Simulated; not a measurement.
Set up this calculation, as the native input.

| Item | Value |
| --- | --- |
| Task | density of states |
| Functional | PBEsol |
| Potentials or basis | all-electron LAPW, scalar-relativistic |
| Cutoff | 280 eV (chosen from the basis error) |
| Basis error allowed | 0.001 eV/atom |
| k mesh | 10 × 10 × 7 |
| Occupations | fermi-dirac, width 0.05 eV |
| Spin | collinear spin, ferromagnetic start |
| Starting moments | [0.6, 4.0] μB |
| Hubbard terms | Ir d U = 4 eV, Mn d U = 4 eV |

The system is MnIr.

```xyz
2
Lattice="2.7259 0.0000 0.0000 0.0000 2.7259 0.0000 0.0000 0.0000 3.6430" Properties=species:S:1:pos:R:3 pbc="T T T"
Ir    0.0000    0.0000    0.0000
Mn    1.3629    1.3629    1.8215
```

The input as run:

input.yaml

```yaml
crystal:
  lattice:
    - [2.7258966415, 0.0, 0.0]
    - [0.0, 2.7258966415, 0.0]
    - [0.0, 0.0, 3.643]
  atoms:
    - { symbol: Ir, position: [0.0, 0.0, 0.0], spin: 0.6 }
    - { symbol: Mn, position: [0.5, 0.5, 0.5], spin: 4.0 }
kpoints:
  mp_grid: { grid: [10, 10, 7] }
scf:
  occupations: { method: fermi_dirac, width: 0.05 }
hamiltonian:
  xc: pbesol
  pseudopotentials: { kind: all_electron, lapw: { basis_error: 0.001 } }
  hubbard:
    sites: [{ species: Ir, l: d, u_eff: 4 }, { species: Mn, l: d, u_eff: 4 }]
    double_counting: fll
    projectors: ortho-atomic
magnetization:
  spin_polarized: true
output:
  forces: true
  stress: true
  eigenvalues: true
  dos: { projected: false, de: 0.1, e_range: [-10, 8] }
```

Potentials or basis: all-electron LAPW, scalar-relativistic.

Run with:

```sh
$ dft run input.yaml --threads 2 --pin off --max-ram 6144MiB --backend cpu --events-out ev --progress --plain --runs-dir out
```

It gave:

* Pressure: 22.8 GPa
* Band gap on the k mesh: none (metal or under the smearing width)
* Net moment: 4.25 μB per cell
* Absolute moment: 4.65 μB per cell
* Site moments: Ir -0.10; Mn +4.26 μB

Caveat: the magnetic state may not be the lowest; U is the effective U less J, on atomic orbitals that reach past the spheres; the U is typed as a test and isn't derived for this compound.

Run time: 6.9 min on 2 threads of Arm Neoverse V2 (shared host), peak memory 1.7 GiB.
